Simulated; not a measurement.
SiO2:

```xyz
12
Lattice="5.1868 0.0000 0.0000 0.0000 8.4647 0.0000 -2.5511 0.0000 4.5616" Properties=species:S:1:pos:R:3 pbc="T T T"
Si    2.8854    4.7705    1.4338
Si   -0.2497    0.5382    3.1278
Si    0.3064    3.7142    2.9541
Si    2.3294    7.9466    1.6075
O     2.6048    6.3582    1.5237
O     0.9268    8.1694    2.3892
O     0.4167    4.3360    4.4412
O     0.0309    2.1258    3.0380
O     1.7089    3.9370    2.1724
O     2.2191    0.1036    0.1205
O    -0.8831    4.4579    2.1482
O     3.5188    0.2255    2.4134
```

The cell comes from a database or a generator and needn't be the stable form of this composition.

| Property | Result |
| --- | --- |
| Program | unnamed code |
| Task | relaxation of cell and atoms |
| Functional | PBE |
| Potentials or basis | built-in PAW |
| Cutoff | 420 eV (not typed: the program's choice for these potentials) |
| k mesh | 6 × 3 × 6 |
| Occupations | fermi-dirac, width 0.05 eV |
| Spin | no spin polarisation |

At the start: volume 16.69 Å³/atom.

Q: Where does the relaxation end?

A: It ends after 18 steps and the volume is 15.73 Å³/atom (-5.8 %); space group C222_1 (No. 20, to 0.05 Å).

Step by step:
```csv
step,energy change (eV),largest force (eV/Å),volume (Å³)
1,0.0000,0.0388,200.28
2,-0.0013,0.0491,200.16
3,-0.0222,0.0561,197.80
4,-0.0305,0.1013,196.40
5,-0.0565,0.1070,191.28
6,-0.0856,0.0383,191.21
7,-0.0953,0.0128,190.27
8,-0.0945,0.0540,190.99
9,-0.0957,0.0648,190.64
10,-0.0961,0.0019,190.70
11,-0.0960,0.0141,190.75
12,-0.0962,0.0124,190.70
13,-0.0963,0.0049,190.68
14,-0.0754,0.0048,190.68
15,-0.0787,0.0434,189.74
16,-0.0816,0.0032,189.04
17,-0.0825,0.0047,188.75
18,-0.0772,0.0048,188.75
```

Final structure:
```
CELL_PARAMETERS angstrom
5.04699 0.00000 -0.02404
0.00000 8.40593 0.00000
-2.50344 0.00000 4.46101
ATOMIC_POSITIONS crystal
Si 0.73531 0.56396 0.32941
Si 0.26469 0.06396 0.67059
Si 0.40619 0.43855 0.67130
Si 0.59381 0.93855 0.32870
O 0.65689 0.75126 0.31357
O 0.46922 0.96218 0.56464
O 0.66442 0.50101 0.00054
O 0.34311 0.25126 0.68643
O 0.53078 0.46218 0.43536
O 0.33558 0.00101 0.99946
O 0.09596 0.54055 0.56571
O 0.90404 0.04055 0.43429
```

Caveat: the plane-wave basis is chosen anew once the cell has moved, so the energies of steps on either side of that aren't comparable; the pressure holds a Pulay correction of +0.5 GPa for the finite cutoff.

The PBE cell relaxation behind this (12 atoms in its input) took 84 s (wall time) on 4 threads of Intel Xeon 6975P-C (Granite Rapids), with a peak memory of 0.72 GiB. The command was `dft run input.yaml --threads 4 --pin off --max-ram 11264MiB --backend cpu --events-out ev --progress --plain --runs-dir out`. The host was shared with other jobs. The program was a development build.
